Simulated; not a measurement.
The system is ZrO2.

```xyz
9
Lattice="5.4206 0.0000 0.0000 -1.9381 5.0684 0.0000 -1.7099 -2.4858 4.8866" Properties=species:S:1:pos:R:3 pbc="T T T"
Zr    2.7103    0.0000    0.0000
Zr    1.2618    2.8994    2.4417
Zr    0.5109   -0.3168    2.4449
O    -0.2266    3.6168    1.1261
O     4.1879   -0.5494    1.3953
O     0.0888    1.3992    3.4798
O    -2.4152    3.1320    3.4912
O     1.6838    1.1833    1.4068
O     1.9992   -1.0342    3.7605
```

The cell comes from a database or a generator and needn't be the stable form of this composition.

Base run:

| Quantity | Value |
| --- | --- |
| Program | unnamed code |
| Functional | r2SCAN |
| Potentials or basis | built-in PAW |
| Cutoff | 500 eV (not typed: the program's choice for these potentials) |
| k mesh | 5 × 5 × 5 |
| Occupations | fermi-dirac, width 0.05 eV |
| Spin | no spin polarisation |
| Hubbard terms | Zr d U = 8 eV |

Its results: band gap on the k mesh 5.67 eV, direct; pressure 8.0 GPa; largest force 0.294 eV/Å.

The run is repeated on the same cell with these changes: hubbard terms from Zr d U = 8 eV to Zr d U = 5 eV. What comes out?

Band gap on the k mesh 5.64 eV, indirect (least direct gap 5.65 eV); pressure 4.6 GPa; largest force 0.153 eV/Å.

Caveats: odd divisions of the mesh miss points on the zone boundary, where band edges often lie, so the gap on the mesh can be too wide; the PAW data sets come from PBE, with cores solved anew for the run's functional, which leaves a small shift of forces and pressure; the density of states is complete only up to the lowest level of the last band computed.

A k mesh can miss the band edges.

Of two timed runs behind this (inputs of 9 atoms), the shorter took 64 s of wall time and the longer 65 s, on 4 threads of Arm Neoverse N1. Launch command: `dft run input.yaml --threads 4 --pin off --max-ram 11264MiB --backend cpu --events-out ev --progress --plain --runs-dir out`. The hosts were shared, so the times are rough. The program was a development build.
